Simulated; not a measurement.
Single points with PBEsol, PAW, spin-restricted, at the geometries given.

**Question.** Rank them by band gap on the k mesh, smallest first (a metal counts as zero).
A.
YTe (420 eV, 10×10×10 mesh on the cell that ran, as a rule the primitive one, fermi-dirac 0.0382 eV)
```
Y Te
1.0
     0.00000    3.06193    3.06193
     3.06193    0.00000    3.06193
     3.06193    3.06193    0.00000
Y Te
1 1
Direct
  0.00000 0.00000 0.00000
  0.50000 0.50000 0.50000
```
B.
Na2PdBr4 (420 eV, 4×4×6 mesh on the cell that ran, as a rule the primitive one, cold 0.0137 eV)
```
Br Pd Na
1.0
     7.12606    0.00000    0.00000
     0.00000    7.12606    0.00000
     0.00000    0.00000    4.14445
Br Pd Na
4 1 2
Direct
  0.23323 0.23323 0.00000
  0.76677 0.23323 0.00000
  0.76677 0.76677 0.00000
  0.23323 0.76677 0.00000
  0.00000 0.00000 0.00000
  0.50000 0.00000 0.50000
  0.00000 0.50000 0.50000
```
C.
ScCuO2 (420 eV, 9×9×3 mesh on the cell that ran, as a rule the primitive one, fermi-dirac 0.1 eV)
```
Cu Sc O
1.0
     3.25254    0.00000    0.00000
    -1.62627    2.81678    0.00000
     0.00000    0.00000   11.52991
Cu Sc O
2 2 4
Direct
  0.33330 0.66670 0.25000
  0.66660 0.33330 0.75000
  0.00000 0.00000 0.00000
  0.00000 0.00000 0.50000
  0.33330 0.66670 0.08950
  0.66660 0.33330 0.58950
  0.33330 0.66670 0.41050
  0.66670 0.33340 0.91050
```

**Answer.** A (metal), B (1.28 eV), C (2.36 eV).

Origins: ScCuO2, a database entry at a rescaled volume; Na2PdBr4, a known structure type with other elements, at an estimated volume; YTe, a known structure type with other elements, at an estimated volume. Caveats for one or more cells: odd electron count without spin polarisation, so a magnetic state may lie lower.

Time and hardware: 3 timed runs behind this (inputs of 2 to 8 atoms) took 11 to 51 s of wall time each, on one thread (processor not recorded). The program was a development build.
